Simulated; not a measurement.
Runs of the program on Sr3SnO. The structure is cubic, space group Pm-3m (No. 221). The conventional cell has a = 5.120 Å, b = 5.120 Å, c = 5.120 Å, α = 90.00°, β = 90.00°, γ = 90.00°. Sn (site symmetry m-3m) is surrounded by 12 Sr at 3.62 Å. Sr (site symmetry 4/mmm) has 2 O at 2.56 Å as nearest neighbours. O (site symmetry m-3m) has 6 Sr at 2.56 Å as nearest neighbours.

```tsv
task	level	spin	cell	cutoff (eV)	points for each segment of the path	gap on the mesh (eV)	pressure (GPa)	relaxed volume (Å³/atom)
relaxation of cell and atoms	PBEsol	off	relaxed	420	-	-	0.0	(a)
band structure	PBE	off	as given	420	14	none	1.4	-
relaxation of cell and atoms	rPW86-PBE	off	relaxed	420	-	-	0.0	28.51
single point	PBE	off	as given	800	-	none	1.4	-
single point	PBE	off	as given	250	-	none	1.9	-
band structure	BLYP	off	as given	420	14	none	3.2	-
```

Alike in all rows: potentials or basis built-in PAW; k mesh 5 × 5 × 5; smearing fermi-dirac 0.05 eV.

**Question.** Estimate the missing entries.

**Answer.** (a) 26.40.

Caveats: the PAW data sets come from PBE, with cores solved anew for the run's functional, which leaves a small shift of forces and pressure (some runs); the plane-wave basis is chosen anew once the cell has moved, so the energies of steps on either side of that aren't comparable (some runs); spin-orbit coupling is left out, which moves the levels of the heavy elements (some runs); the pressure holds a Pulay correction of +16.1 GPa for the finite cutoff (some runs); the cutoff lies under the one recommended for these potentials (some runs).

A k mesh can miss the band edges, and the runs leave out spin-orbit coupling on Sn, Sr.

A gap of «none» marks a metal or a gap under the smearing width.

Wall-clock times with 5 atoms in the input: PBE band structure, 7.2 s; PBE single point (2 runs), 1.1 to 14 s each; PBEsol cell relaxation, 23 s; BLYP band structure, 32 s; rPW86-PBE cell relaxation, 43 s. They ran on 2 threads of AMD EPYC 7571 or Arm Neoverse V1. Launch command: `dft run input.yaml --threads 2 --pin off --max-ram 5120MiB --backend cpu --events-out ev --progress --plain --runs-dir out`. The times give a sense of scale, and aren't a controlled comparison. The hosts were shared, so the times are rough. The program was a development build.
